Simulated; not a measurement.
All cells below were computed with LDA (plane-wave PAW, no spin polarisation, atoms fixed as given).

Question: Which of them gave these results: gap on the mesh 1.77 eV, pressure -3.3 GPa, largest force 0.25 eV/Å, largest positive Bader charge +1.33 e?
A.
SrGaSnH (420 eV, 9×9×7 mesh on the cell that ran, as a rule the primitive one, fermi-dirac 0.0823 eV)
```cif
data_structure
_symmetry_space_group_name_H-M 'P3m1'
_symmetry_Int_Tables_number 156
_cell_length_a 4.4904
_cell_length_b 4.4904
_cell_length_c 5.1999
_cell_angle_alpha 90.000
_cell_angle_beta 90.000
_cell_angle_gamma 120.000
_cell_volume 90.80
loop_
_atom_site_label
_atom_site_type_symbol
_atom_site_symmetry_multiplicity
_atom_site_Wyckoff_symbol
_atom_site_fract_x
_atom_site_fract_y
_atom_site_fract_z
_atom_site_occupancy
Sr1 Sr 1 a 0.00000 0.00000 0.00000 1
Sn1 Sn 1 b 0.33333 0.66667 0.45210 1
H1 H 1 c 0.66667 0.33333 0.93660 1
Ga1 Ga 1 c 0.66667 0.33333 0.60060 1
```
B.
YZn (420 eV, 9×9×9 mesh on the cell that ran, as a rule the primitive one, gaussian 0.0977 eV)
```cif
data_structure
_symmetry_space_group_name_H-M 'Pm-3m'
_symmetry_Int_Tables_number 221
_cell_length_a 3.5895
_cell_length_b 3.5895
_cell_length_c 3.5895
_cell_angle_alpha 90.000
_cell_angle_beta 90.000
_cell_angle_gamma 90.000
_cell_volume 46.25
loop_
_atom_site_label
_atom_site_type_symbol
_atom_site_symmetry_multiplicity
_atom_site_Wyckoff_symbol
_atom_site_fract_x
_atom_site_fract_y
_atom_site_fract_z
_atom_site_occupancy
Zn1 Zn 1 b 0.50000 0.50000 0.50000 1
Y1 Y 1 a 0.00000 0.00000 0.00000 1
```
C.
Sr2IN (420 eV, 7×7×7 mesh on the cell that ran, as a rule the primitive one, fermi-dirac 0.1 eV)
```cif
data_structure
_symmetry_space_group_name_H-M 'R-3m:H'
_symmetry_Int_Tables_number 166
_cell_length_a 4.0124
_cell_length_b 4.0124
_cell_length_c 23.0979
_cell_angle_alpha 90.000
_cell_angle_beta 90.000
_cell_angle_gamma 120.000
_cell_volume 322.03
loop_
_atom_site_label
_atom_site_type_symbol
_atom_site_symmetry_multiplicity
_atom_site_Wyckoff_symbol
_atom_site_fract_x
_atom_site_fract_y
_atom_site_fract_z
_atom_site_occupancy
I1 I 3 a 0.00000 0.00000 0.00000 1
Sr1 Sr 6 c 0.33333 0.66667 0.89064 1
N1 N 3 b 0.66667 0.33333 0.83333 1
```

Answer: C. The others gave SrGaSnH: gap 0.41 eV, -4.1 GPa; YZn: no gap, -5.9 GPa.

Origins: SrGaSnH, a database entry at a rescaled volume; Sr2IN, a database entry at a rescaled volume; YZn, a database entry at a rescaled volume. Caveats for one or more cells: an odd or shifted mesh can miss the band edges, so this level's true gap may be smaller; no spin-orbit coupling, which can shift this gap by tenths of an eV; many states at the Fermi level without spin polarisation, so a magnetic state may lie lower.

Time and hardware: 3 timed runs behind this (inputs of 2 to 4 atoms) needed 11 to 35 s of wall time each, on one thread (processor not recorded). Launch command of the longest: `dft run input.yaml --threads 1 --pin off --max-ram 2560MiB --backend cpu --events-out ev --progress --plain --runs-dir out`. The program was a development build.
